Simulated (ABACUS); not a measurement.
## CaHI under changes of volume

One of the cells (24.697 Å³/atom); the others are scaled copies at fixed shape and fractional positions:

```xyz
6
Lattice="4.0710 0.0000 0.0000 0.0000 4.0710 0.0000 0.0000 0.0000 8.9410" Properties=species:S:1:pos:R:3 pbc="T T T"
I     2.0355    0.0000    2.9058
I     0.0000    2.0355    6.0352
Ca    2.0355    0.0000    7.5104
Ca    0.0000    2.0355    1.4306
H     2.0355    2.0355    0.0000
H     0.0000    0.0000    0.0000
```

```yaml
Program: ABACUS 3.10.1
Functional: LDA
Potentials_or_basis: PseudoDojo NC SR 0.4.1 LDA stringent
Cutoff: 1034 eV
Density_cutoff: 4136 eV
Basis: plane waves
k_mesh: 6 × 6 × 2
Occupations: fermi-dirac, width 0.05 eV
Spin: no spin polarisation
```

```tsv
volume (Å³/atom)	energy over the lowest point (meV/atom)	pressure (GPa)	gap on the mesh (eV)	largest force (eV/Å)
23.215	0.00	-2.6	3.05	0.869
23.709	8.95	-3.2	3.09	0.854
24.203	?	?	?	?
24.697	31.95	-4.2	3.12	0.825
25.191	45.60	-4.7	3.12	0.811
25.684	60.50	-5.0	3.09	0.801
26.178	76.48	-5.4	3.06	0.790
```

Question: What does the run at 24.203 Å³/atom give?

Answer: Energy over the lowest point 19.67 meV/atom; pressure -3.8 GPa; gap on the mesh 3.11 eV; largest force 0.837 eV/Å.

Worked out: A Birch-Murnaghan fit of order 3 (a polynomial in V^(-2/3)) to the other rows has no minimum within the range. It gives 19.66 meV/atom at 24.203 Å³/atom, against the run's 19.67, and -dE/dV = -3.7 GPa, against -3.8. A parabola through the other rows of the gap, of slope 0.769 eV per unit of ln V there, gives 3.11 eV, against the run's 3.11.

Energies are extrapolated to zero smearing.

Caveats: spin-orbit coupling is left out, which moves the levels of the heavy elements.

A mesh can miss the band edges.

Run times: 7 timed runs behind this (LDA equation of state; inputs of 6 atoms) took 28 to 33 s of wall time each (median 29 s), on 4 MPI ranks of AMD EPYC 7R43 (Zen 3). Launch command: `OMP_NUM_THREADS=1 mpirun -np 4 abacus > log`. The hosts were shared with other jobs, which can slow a run.
